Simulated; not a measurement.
**Ba2H3I: a single-point run**

Aim: a sound single-point run of Ba2H3I. The structure is shown as the input types it.

Program: an electronic-structure code. Level of theory: density functional or hybrid calculation with the settings of its input, plane waves (as first typed). These are calculated values, not measurements.

### 1 The starting structure

It takes space group P-3m1 (No. 164, trigonal). The conventional cell has a = 4.510 Å, b = 4.510 Å, c = 8.100 Å, α = 90.00°, β = 90.00°, γ = 120.00°. Around Ba (site symmetry 3m) lie 7 H at 2.62 to 3.00 Å and 3 I at 3.65 Å. H (site symmetry 3m) is surrounded by 4 Ba at 2.62 to 2.65 Å. H (site symmetry -3m) is surrounded by 6 H at 2.85 Å and 6 Ba at 3.00 Å. I (site symmetry -3m) has 6 Ba at 3.65 Å in its first shell of neighbours.

Coordinates:

```
CELL_PARAMETERS angstrom
4.50996 0.00000 0.00000
-2.25498 3.90574 0.00000
0.00000 0.00000 8.09994
ATOMIC_POSITIONS crystal
Ba 0.66667 0.33333 0.68402
Ba 0.33333 0.66667 0.31598
H 0.66667 0.33333 0.35646
H 0.33333 0.66667 0.64354
H 0.00000 0.00000 0.50000
I 0.00000 0.00000 0.00000
```

### 2 The calculation

input.yaml reads:

```yaml
crystal:
  lattice:
    - [4.5099555755, 0.0, 0.0]
    - [-2.2549777878, 3.9057360983, 0.0]
    - [0.0, 0.0, 8.0999374805]
  atoms:
    - { symbol: Ba, position: [0.6666666667, 0.3333333333, 0.6840154685] }
    - { symbol: Ba, position: [0.3333333333, 0.6666666667, 0.3159845315] }
    - { symbol: H, position: [0.6666666667, 0.3333333333, 0.356463558] }
    - { symbol: H, position: [0.3333333333, 0.6666666667, 0.643536442] }
    - { symbol: H, position: [0.0, 0.0, 0.5] }
    - { symbol: I, position: [0.0, 0.0, 0.0] }
kpoints:
  mp_grid: { grid: [6, 6, 2] }
hamiltonian:
  xc: r2scan
scf:
  occupations: { method: fixed }
  n_extra_bands: 5
  max_iter: 95
output:
  forces: true
  stress: true
  eigenvalues: true
basis:
  ecutwfc: 120
```

Launch:

```bash
$ dft run input.yaml --threads 4 --pin off --max-ram 4608MiB --backend cpu --events-out ev --progress --plain --runs-dir out
```

**Question.** How will this run end, and is anything wrong with its input?

The program finished normally, with warnings (cutoff below recommended). Its log warns: «basis.ecutwfc = 120 eV is below the records' recommended 500 eV ...»

Look at the input: basis.ecutwfc is 120. The basis cutoff is far too low: the plane waves can't represent the orbitals near the cores. The potentials' recommended cutoff is 500 eV.

To check: delete basis.ecutwfc (the default then holds).

Of two timed runs behind this (inputs of 6 atoms), the shorter took 0.79 s of wall time and the longer 2.5 s, on 4 threads of Arm Neoverse V2. For example: r2SCAN single point, 2.5 s. The hosts were shared, so the times are rough. The program was a development build.
